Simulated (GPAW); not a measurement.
**HgPt in GPAW: convergence with k mesh**

Input of the first run (k mesh 2 × 2 × 2); the others differ in this setting and in those tied to it:

Contents of run.py:

```python
from ase.dft.bandgap import bandgap
from ase.io import read, write
from ase.units import GPa
from gpaw import GPAW, PW

atoms = read('POSCAR')

calc = GPAW(mode=PW(600),
            xc='PBE',
            kpts={'size': (2, 2, 2), 'gamma': True},
            occupations={'name': 'fermi-dirac', 'width': 0.05},
            setups={'Pt': '10'},
            nbands=-11,
            convergence={'density': 1e-05, 'energy': 1e-05},
            maxiter=100,
            txt='gpaw.txt')
atoms.calc = calc
energy = atoms.get_potential_energy()
forces = atoms.get_forces()
stress = atoms.get_stress()
calc.write('gs.gpw')
write('result.traj', atoms)
print(f'Energy: {energy:.6f} eV')
print('Forces (eV/A):')
print(forces.round(4))
print('Stress (GPa):', (stress / GPa).round(3))
print('Fermi level:', round(calc.get_fermi_level(), 4), 'eV')
print(f'Gap: {bandgap(calc)[0]:.4f} eV, direct: {bandgap(calc, direct=True)[0]:.4f} eV')
```

The input POSCAR:

```
HgPt
1.0
    2.9710000000      0.0000000000      0.0000000000
    0.0000000000      2.9710000000      0.0000000000
    0.0000000000      0.0000000000      3.8250000000
Hg Pt
1 1
Direct
    0.0000000000      0.0000000000      0.0000000000
    0.5000000000      0.5000000000      0.5000000000
```

Potentials or basis: GPAW PAW data sets (gpaw-data 1.2.1), other valence, pw.

Run with:

```bash
$ OMP_NUM_THREADS=1 python run.py
```

Hardware: 1 thread of Arm Neoverse V2 (shared host).

**Question.** The values tried are 2 × 2 × 2, 3 × 3 × 2, 4 × 4 × 3, 5 × 5 × 4, 6 × 6 × 5, 7 × 7 × 5, 8 × 8 × 6, 10 × 10 × 8, 12 × 12 × 9, loosest first. From which on does the pressure stay within 0.1 GPa of the tightest run that finished?

**Answer.** From 7 × 7 × 5 on.

```tsv
k mesh	energy less the tightest run, at zero smearing (meV/atom)	pressure (GPa)	SCF cycles	CPU time (s)	peak memory (GiB)
2 × 2 × 2	830.14	23.03	11	4.9	0.14
3 × 3 × 2	-102.00	10.75	10	4.6	0.14
4 × 4 × 3	40.57	13.03	10	7.6	0.14
5 × 5 × 4	-3.59	12.87	10	10	0.15
6 × 6 × 5	-6.35	12.67	10	16	0.15
7 × 7 × 5	-0.96	12.87	11	17	0.15
8 × 8 × 6	-3.57	12.92	11	31	0.17
10 × 10 × 8	-1.58	12.92	11	54	0.2
12 × 12 × 9	0.00	12.89	11	71	0.23
```

Not settled before the last step: the energy (to 1 meV/atom). Meshes of other sizes hit other points, so gaps and Fermi surfaces needn't settle smoothly. The tightest run that finished is the yardstick and may itself not be fully converged.

The run has no spin-orbit coupling, so splittings on Hg, Pt are missing.
